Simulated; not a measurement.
A run of the program is set up as follows.

File input.yaml:

```yaml
crystal:
  lattice:
    - [1.4575878671, 0.8415387474, 4.7306410783]
    - [-1.4575878671, 0.8415387474, 4.7306410783]
    - [0.0, -1.6830774949, 4.7306410783]
  atoms:
    - { symbol: Au, position: [0.5, 0.5, 0.5] }
    - { symbol: Ag, position: [0.0, 0.0, 0.0] }
kpoints:
  mp_grid: { grid: [11, 11, 11] }
scf:
  occupations: { method: fermi_dirac, width: 0.05 }
hamiltonian:
  xc: pbesol
  pseudopotentials: { kind: all_electron, lapw: { basis_error: 0.001 } }
output:
  forces: true
  stress: true
relax:
  f_tol: 0.005
  max_steps: 60
  cell: { p_target: 20 }
```

Potentials or basis: all-electron LAPW, scalar-relativistic.

Command:

```bash
$ dft run input.yaml --threads 1 --pin off --max-ram 3072MiB --backend cpu --events-out ev --progress --plain --runs-dir out
```

Task: Predict the relaxed volume.

Result: 15.17 Å³/atom.

Task: Predict the relaxed cell.

Result: a = 4.822 Å, b = 4.822 Å, c = 4.822 Å, α = 33.45°, β = 33.45°, γ = 33.45°.

Task: Estimate the space group after relaxing (to 0.05 Å).

Result: R-3m (No. 166).

The path:
```tsv
step	energy change (eV)	largest force (eV/Å)	volume (Å³)
1	0.0000	0.0000	34.82
2	0.1894	0.0000	30.11
3	0.1526	0.0000	30.40
4	0.1599	0.0000	30.34
5	0.1605	0.0000	30.33
6	0.1605	0.0000	30.33
```

The run has no spin-orbit coupling, so splittings on Au are missing.

The PBEsol cell relaxation behind this (2 atoms in its input) needed 6.4 min on one thread of Intel Xeon at 2.5 GHz (Skylake/Cascade Lake), with a peak memory of 0.73 GiB. The host was shared with other jobs. The program was a development build.
